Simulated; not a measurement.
## Charge transition levels of the O interstitial in ZnSe, term by term

Level of theory: DFT PBE, scalar-relativistic, plane waves, PAW. Settings: 420 eV cutoff, 2×2×2 k-mesh, shifted by half a step, Gaussian smearing of 0.01 eV, collinear spin in charge -1 alone.

Host crystal, relaxed:

```xyz
2
Lattice="0.0000 2.8659 2.8659 2.8659 0.0000 2.8659 2.8659 2.8659 0.0000" Properties=species:S:1:pos:R:3 pbc="T T T"
Zn    0.0000    0.0000    0.0000
Se    4.2988    4.2988    4.2988
```

The O interstitial was set at (0.250, 0.250, 0.250) of the host cell, in a supercell of 32 sites (753 Å³), relaxed at fixed cell in each charge q. The host's Kohn–Sham gap is 1.15 eV and its static dielectric constant 10.8 (mean). For each charge: the supercell's free energy over the neutral one with q electrons exchanged at the valence band top, F(q) − F(0) + qE_v; the image-charge term; and the term that aligns the potential far from the defect with the host's.

```json
{"q": "0", "F(q) − F(0) + qE_v (eV)": "0.000", "image charge (eV)": "0.000", "alignment (eV)": "0.000"}
{"q": "-1", "F(q) − F(0) + qE_v (eV)": "-0.101", "image charge (eV)": "0.212", "alignment (eV)": "-0.135"}
{"q": "-2", "F(q) − F(0) + qE_v (eV)": "-0.054", "image charge (eV)": "0.847", "alignment (eV)": "-0.440"}
```

Question: Add the terms and find the levels between neighbouring charges, ε(q/q′) = [A(q′) − A(q)]/(q − q′), with and without the two corrections.

Answer: A(q): 0.000 eV for 0, -0.024 eV for -1, 0.353 eV for -2.
```
  level corrected (eV over E_v) uncorrected (eV)
 (0/-1)                    -0.02             -0.10
(-1/-2)                     0.38              0.05
```

As a check, a point charge in a simple cubic cell of this volume has q²αe²/(2εL) = 0.208 q² eV (e² = 14.40 eV Å, α = 2.837, L = 9.10 Å); the shape of the real cell can change it somewhat. The term grows as q², so it pushes donor levels down and acceptor levels up. The program doubts the alignment for q = -1, -2, so levels beside it are uncertain by about that term.

Question: Which of these charges is lowest with the Fermi level at the valence band top, at mid-gap and at the conduction band bottom?

Answer: The line A(q) + qE_F that lies lowest gives the charge: -1 at E_F = 0.00 eV, -2 at E_F = 0.58 eV, -2 at E_F = 1.15 eV. (0/-1) falls outside this Kohn–Sham gap, so the change of charge isn't reached within it; the real gap is usually wider and may hold a localised level, while a level that comes from a carrier in the host's bands only marks the band edge and moves with it. In charge 0, -1 the cell has partly filled levels, from a carrier spread over the host's bands, a defect level that the small cell broadens into a band, or a degenerate defect level that the symmetric start can't split, so the levels beside it are doubtful. In charge 0 the extra carrier may sit in the host's bands, sampled away from their edge; a term of -0.02 eV would put the level beside it at that edge (it also undoes corrections that don't apply to a spread carrier) and isn't included above. Without the alignment that the program doubts, the level (0/-1) would lie at 0.11 eV, inside the gap, so these runs don't decide whether the defect changes charge there. Charges beyond those computed could lie lower near the band edges.

Question: The neutral defect forms at 2.01 eV with atoms taken from and returned to the elements. What are the formation energies at those three Fermi levels, and what share of sites would hold the defect at 1200 K with E_F at mid-gap, if the host still stood at that temperature?

Answer: E_f = E_f(0) + A(q) + qE_F = 1.98, 1.20, 0.05 eV. In the dilute limit the share is exp(−E_f/k_BT) = exp(−1.205/0.1034) = 8.7×10⁻⁶, leaving out degeneracy and vibrational entropy. This is the O-rich limit; a poorer supply of O, or a competing compound of it, raises E_f. The small cell and the narrow Kohn–Sham gap leave errors of tenths of an eV or more, which change the share by orders of magnitude.

Among the charges computed, the O interstitial acts as an acceptor, and -2 is favoured towards the conduction band. Oxygen is strongly electronegative and its neutral atom lacks two electrons in the 2p shell. In the starting site, a cage of Zn cations, filling that shell gives an oxide-like ion that the surrounding cations stabilise electrostatically. The preference for -2 at the conduction band bottom survives if the alignment terms are dropped, but at mid-gap -1 would then lie lowest, so the mid-gap charge and the concentration derived from it are not settled.

The neutral state is probably the least well described structurally. Without the extra electrons, oxygen can instead bond covalently to a host anion, and chalcogen interstitials in II-VI compounds commonly form such split pairs. A relaxation begun at the symmetric cage site may miss that geometry. If an O–Se pair is lower in energy, the neutral formation energy would fall and the first acceptor level would move up, possibly into the gap.

Timing: 7 of the runs behind this (inputs of 2 to 33 atoms) needed 9.8 s to 2.4 min of wall time each (median 39 s), on 1 to 4 threads of Intel Xeon Platinum 8488C (Sapphire Rapids) or Intel Xeon at 2.6 GHz (Ice Lake), where recorded. Among them: PBE single point (32 atoms), 12 s on 4 threads; PBE relaxation (3 runs, 33 atoms), 51 s to 2.4 min each on 4 threads. Launch command of the longest: `dft run input.yaml --threads 4 --pin off --max-ram 10240MiB --backend cpu --events-out ev --progress --plain --runs-dir out`. The times give a sense of scale, and aren't a controlled comparison. Some machines were shared, so the times are rough. The program was a development build.
